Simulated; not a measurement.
Theory: DFT LDA, scalar-relativistic, plane waves, PAW.

Settings: cutoff 420 eV, Γ-centred mesh 6×6×6 on the computed 8-atom cell, Gaussian smearing of 0.02 eV; no spin polarisation.

```xyz
8
Lattice="-2.9317 2.9317 5.7909 2.9317 -2.9317 5.7909 2.9317 2.9317 -5.7909" Properties=species:S:1:pos:R:3 pbc="T T T"
Al    0.0000    0.0000    5.7909
Al    2.9317    0.0000    2.8954
Cu    0.0000    0.0000    0.0000
Cu    0.0000    2.9317    2.8954
Te    1.4659    1.4659    1.4477
Te   -1.4659    1.4659    4.3431
Te    1.4659    1.4659    7.2386
Te    1.4659   -1.4659    4.3431
```

Is this geometry at equilibrium? Which atom feels the largest force?

It isn't. Atom 5 (Te) feels (-0.86, 0.00, 0.00) eV/Å, 0.860 eV/Å in size, and symmetry-related atoms feel the same size.

Give all forces and the stress.

| atom | Fx | Fy | Fz |
| --- | --- | --- | --- |
| Al1 | 0.000 | 0.000 | 0.000 |
| Al2 | 0.000 | 0.000 | 0.000 |
| Cu3 | 0.000 | 0.000 | 0.000 |
| Cu4 | 0.000 | 0.000 | 0.000 |
| Te5 | -0.860 | 0.000 | 0.000 |
| Te6 | 0.000 | 0.860 | 0.000 |
| Te7 | 0.860 | 0.000 | 0.000 |
| Te8 | 0.000 | -0.860 | 0.000 |
Stress (GPa, compression positive):
```
3.58 0.00 0.00
0.00 3.58 0.00
0.00 0.00 3.69
```

Cost: the LDA single point behind this (8 atoms in its input) took 34 s on one thread (processor not recorded). The program was a development build.
